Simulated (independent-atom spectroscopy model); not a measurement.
**TiAl₂O₅: electron backscattering and penetration**

Material: TiAl₂O₅, density 3.723 g/cm³ (from a DFT-relaxed cell). Monte Carlo simulation with 6000 electron tracks, free-atom Dirac elastic cross sections and the Joy-Luo stopping power; no straggling, secondaries or channelling.

Beam tilt 30° from the normal.

| beam (keV) | backscatter coefficient | mean exit energy / beam energy | depth holding 99 % of tracks (nm) | median deposition depth (nm) | radius holding 90 % of exits (nm) |
| --- | --- | --- | --- | --- | --- |
| 5 | 0.20 | 0.61 | 220 | 74 | 140 |
| 20 | 0.18 | 0.62 | 2300 | 810 | 1500 |
| 50 | 0.18 | 0.61 | 11000 | 4000 | 7900 |

Run: 2.0 s of CPU time on 1 thread of Intel(R) Xeon(R) Processor @ 2.60GHz (shared host), peak memory 0.87 GiB.
